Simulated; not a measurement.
# Hf3Ge (I4/mmm): a series of runs

The runs below take Hf3Ge through single point, with PBEsol.

All numbers are computed with an electronic-structure code; they aren't measurements. Logs are shortened: lines on timing, memory, paths and dates and some standing lists are left out, and cuts for length are marked.

**1. The cell of the first run**

Symmetry: I4/mmm, No. 139, tetragonal system. Conventional cell: a = 4.188 Å, b = 4.188 Å, c = 8.905 Å, α = 90.00°, β = 90.00°, γ = 90.00°. Around Hf (site symmetry 4/mmm) lie 4 Ge at 2.96 Å and 8 Hf at 3.06 Å. Hf (site symmetry -4m2) is surrounded by 8 Hf at 2.96 to 3.06 Å and 4 Ge at 3.06 Å. Around Ge (site symmetry 4/mmm) lie 12 Hf at 2.96 to 3.06 Å.

The cell comes from a database or a generator and needn't be the stable form of this composition.

**2. Single point, PBEsol, 19.52 Å³/atom (strain_z = -0.04)**

input.yaml

```yaml
crystal:
  lattice:
    - [-2.093974, 2.093974, 4.4525472]
    - [2.093974, -2.093974, 4.4525472]
    - [2.093974, 2.093974, -4.4525472]
  atoms:
    - { symbol: Hf, position: [0.5, 0.5, 0.0] }
    - { symbol: Hf, position: [0.25, 0.75, 0.5] }
    - { symbol: Hf, position: [0.75, 0.25, 0.5] }
    - { symbol: Ge, position: [0.0, 0.0, 0.0] }
kpoints:
  mp_grid: { grid: [9, 9, 9] }
scf:
  occupations: { method: fermi_dirac, width: 0.05 }
hamiltonian:
  xc: pbesol
  pseudopotentials: { kind: all_electron, lapw: { basis_error: 0.002 } }
output:
  forces: true
  stress: true
  eigenvalues: true
```

Potentials or basis: all-electron LAPW, scalar-relativistic.

Command:

```bash
> dft run input.yaml --threads 2 --pin off --max-ram 8192MiB --backend cpu --events-out ev --progress --plain --runs-dir out
```

Standard output:

```text
Warning: RAYON_NUM_THREADS=2 ignored (pool sized by the plan → 2); use --threads N
LAPW: plane waves up to 7.717 Å⁻¹, error target 2.0e-3 eV per atom; small_component_spin mean_spin; Ge in spheres of 1.481 Å, 22 of its electrons in bands, Dirac shells []; Hf in spheres of 1.481 Å, 36 of its electrons in bands, Dirac shells [] (how accurate: hamiltonian.pseudopotentials.lapw.basis_error, Limitations)
Engine: dft, aarch64-unknown-linux-gnu
Pseudopotentials: kind: all_electron
Pseudopotential: Hf, LAPW, valence charge 36, lapw/all_electron/scalar/gaussian/Hf, Koelling and Harmon's equation, gaussian nucleus
Pseudopotential: Ge, LAPW, valence charge 22, lapw/all_electron/scalar/gaussian/Ge, Koelling and Harmon's equation, gaussian nucleus
Functional definition: PBEsol
  exchange = pbesol_x
  correlation = pbesol_c
Crystal: 4 atoms, lattice volume = 78.093 Å³
Basis set: ecut = 226.87010423455183 eV, 599 PW (Γ), FFT grids on a1+a3, a2+a3, a3, exchange–correlation at level 2
Bands: 78, of which v1, the nominal top of the filled ones, is band 65 counted from 1 (64 counted from 0)
Symmetry: 16 space group operations
Space group: I4/mmm (ITA 139), of the structure as read, at distance tolerance 4.3e-5 Å
k-points: 75 of 729
[... 21 lines left out ...]
SCF iter  13: F=-1287456.793716 eV  HF=-1287456.793716 eV  |F-HF|=8.15e-9  |Δ(HF+E_count)|=   4.52e-7  Δρ=5.55e-6  dr2=2.59e-8  ethr=9.48e-11  ⟨swp⟩=2.0  Hψ=17716  notcnv=0
SCF 1 converged in 13 iterations: F = -1287456.793716 eV  dr2 = 2.59e-8
SCF converged after 13 iterations
Free energy (F): -1287456.793716 eV
Harris-Foulkes:  -1287456.793716 eV  (|F-HF|=8.15e-9)
Internal energy: -1287456.770776 eV  (E = F + TS)
E sigma→0 (E₀):  -1287456.782246 eV
Entropy (-TS):   -0.022940 eV (-5.735 meV/atom)
Fermi energy:    20.532180 eV
--- Per-component energies (eV) ---
  E_band       = -6052.989945
  E_kinetic    = 1427172.971310
  E_xc         = -27003.557420
  E_electrostatic = -2687626.184666  (all electrons and nuclei)
  E_smearing   = -0.022940  (= −TS)
  E_closure    = 0.000000  (closes the sum)
  E_atoms      = -1287427.032658  (free atoms, spherical and without spin; not in F)
  Σ components = -1287456.793716   (vs F -1287456.793716, Δ=0.00e0)
  Basis errors (estimates in eV, not in F): energy 3.9e-4 per atom: plane waves 3.1e-4 (1.7e-4 summed), levels above the bands 2.2e-66, relativity 8.1e-8, radial functions 7.4e-5, core shells 9.6e-7; eigenvalues (radial functions only) 3.2e-6; not estimated: angular momenta, meshes, grids; target (lapw.basis_error) 2.0e-3; muffin-tin radii Ge 1.481 Å, Hf 1.481 Å
--- Forces (eV/Å), atoms counted from 1 ---
  atom   1  Hf    -0.00000000     0.00000000     0.00000000
  atom   2  Hf    -0.00000000     0.00000000     0.00000000
  atom   3  Hf     0.00000000     0.00000000     0.00000000
  atom   4  Ge    -0.00000000     0.00000000    -0.00000000
  max |Σ_I F_I| component: 1.39e-17 eV/Å
--- Stress (GPa, compression-positive) ---
       -2.092908       0.000000      -0.000000
        0.000000      -2.092908      -0.000000
       -0.000000      -0.000000       3.705804
  P = ⅓ Tr σ = -0.1600 GPa (-1.600 kbar)
--- Band table (eV; the first three rows and the last of 75) ---
  k-point 0: bands = ["-180.6283", "-180.6251", "-180.5581", "-180.5581", "-180.5574", "-180.4061", "-180.4061", "-180.3912", "-180.3912", "-180.3912", "-180.3912", "-180.3809", "-180.3809", "-180.3611", "-180.3611", "-142.5989", "-89.9069", "-89.9055", "-89.9055", "-41.3041", "-41.1233", "-41.0393", "-10.3195", "-10.1120", "-10.1120", "-10.1081", "-10.1081", "-9.8187", "-9.4911", "-9.3836", "-9.3836", "-3.8705", "-3.8605", "-3.8577", "-3.8577", "-3.8568", "8.6516", "8.6516", "8.7210", "8.7287", "8.7603", "8.7603", "8.7676", "8.8793", "8.8843", "8.8843", "8.8863", "8.9103", "8.9140", "8.9140", "8.9177", "8.9432", "8.9571", "8.9571", "8.9716", "8.9718", "8.9718", "10.0634", "16.4472", "17.0575", "18.1097", "18.1097", "18.8066", "19.6207", "20.5318", "20.7533", "20.9190", "20.9190", "22.9481", "23.0192", "24.4640", "24.4640", "24.9414", "25.0009", "25.0009", "26.6185", "28.7875", "28.9082"]
  k-point 1: bands = ["-180.6283", "-180.6251", "-180.5581", "-180.5581", "-180.5574", "-180.4061", "-180.4061", "-180.3912", "-180.3912", "-180.3912", "-180.3912", "-180.3809", "-180.3809", "-180.3611", "-180.3611", "-142.5989", "-89.9069", "-89.9055", "-89.9055", "-41.3023", "-41.1194", "-41.0449", "-10.3159", "-10.1512", "-10.1161", "-10.1072", "-10.0219", "-9.7895", "-9.4979", "-9.4842", "-9.3772", "-3.8691", "-3.8595", "-3.8581", "-3.8575", "-3.8563", "8.6509", "8.6520", "8.7212", "8.7292", "8.7585", "8.7598", "8.7677", "8.8814", "8.8845", "8.8905", "8.8927", "8.9104", "8.9132", "8.9154", "8.9163", "8.9409", "8.9504", "8.9607", "8.9609", "8.9673", "8.9749", "10.2949", "16.5248", "17.2161", "17.3504", "18.0404", "19.0918", "19.9251", "20.2642", "20.3785", "20.9978", "21.5971", "22.8611", "23.2630", "24.1868", "24.3249", "24.6056", "25.0806", "26.3430", "26.4010", "27.5977", "28.9234"]
  k-point 2: bands = ["-180.6283", "-180.6251", "-180.5581", "-180.5581", "-180.5574", "-180.4061", "-180.4061", "-180.3912", "-180.3912", "-180.3912", "-180.3912", "-180.3809", "-180.3809", "-180.3611", "-180.3611", "-142.5989", "-89.9069", "-89.9055", "-89.9055", "-41.2980", "-41.1091", "-41.0591", "-10.3278", "-10.2308", "-10.1257", "-10.0756", "-9.7986", "-9.7338", "-9.7313", "-9.5231", "-9.3617", "-3.8676", "-3.8592", "-3.8573", "-3.8572", "-3.8550", "8.6506", "8.6529", "8.7220", "8.7304", "8.7553", "8.7585", "8.7680", "8.8849", "8.8853", "8.8994", "8.9055", "8.9078", "8.9096", "8.9200", "8.9225", "8.9346", "8.9353", "8.9361", "8.9585", "8.9718", "8.9839", "10.8839", "15.6708", "17.5500", "17.7715", "17.9489", "19.2679", "19.4373", "20.0685", "20.6854", "20.8337", "22.5025", "22.8160", "23.0876", "23.9506", "24.0181", "24.6290", "24.8881", "26.5075", "26.9907", "27.6309", "27.9099"]
  k-point 74: bands = ["-180.6283", "-180.6251", "-180.5581", "-180.5581", "-180.5574", "-180.4061", "-180.4061", "-180.3912", "-180.3912", "-180.3912", "-180.3912", "-180.3809", "-180.3809", "-180.3611", "-180.3611", "-142.5989", "-89.9069", "-89.9055", "-89.9055", "-41.2914", "-41.1333", "-41.0423", "-10.3096", "-10.3025", "-10.0197", "-9.8676", "-9.8547", "-9.8542", "-9.8079", "-9.4300", "-9.4156", "-3.8696", "-3.8599", "-3.8597", "-3.8597", "-3.8597", "8.6517", "8.6532", "8.7296", "8.7355", "8.7620", "8.7630", "8.7690", "8.8742", "8.8856", "8.8863", "8.9021", "8.9048", "8.9133", "8.9134", "8.9206", "8.9381", "8.9556", "8.9566", "8.9664", "8.9665", "8.9693", "11.1376", "14.6212", "17.0057", "17.6415", "18.7191", "18.7483", "19.3804", "19.4899", "19.8164", "20.8726", "22.2435", "23.0606", "23.9296", "24.0991", "24.7232", "25.3816", "26.0640", "26.2938", "26.8555", "27.1852", "27.5968"]
```

It took 78 s on 2 threads of Arm Neoverse V1, shared host; peak memory 0.92 GiB.

What came out:

| Property | Result |
| --- | --- |
| Free energy | -1287456.7937 eV |
| Pressure | -0.2 GPa |
| Band gap on the k mesh | none (metal or under the smearing width) |

**3. Single point, PBEsol, 19.93 Å³/atom (strain_z = -0.02)**

Changes to input.yaml since step 2:

```diff
@@ -2,5 +2,5 @@
   lattice:
-    - [-2.093974, 2.093974, 4.4525472]
-    - [2.093974, -2.093974, 4.4525472]
-    - [2.093974, 2.093974, -4.4525472]
+    - [-2.093974, 2.093974, 4.5453086]
+    - [2.093974, -2.093974, 4.5453086]
+    - [2.093974, 2.093974, -4.5453086]
   atoms:
```

Potentials or basis: all-electron LAPW, scalar-relativistic.

Command:

```bash
> dft run input.yaml --threads 2 --pin off --max-ram 8192MiB --backend cpu --events-out ev --progress --plain --runs-dir out
```

Run time: 78 s. Hardware: 2 threads of Arm Neoverse V1, shared host; peak memory 0.93 GiB.

Results (log left out):

```
Free energy            : -1287456.8103 eV
Pressure               : -2.5 GPa
Band gap on the k mesh : none (metal or under the smearing width)
```
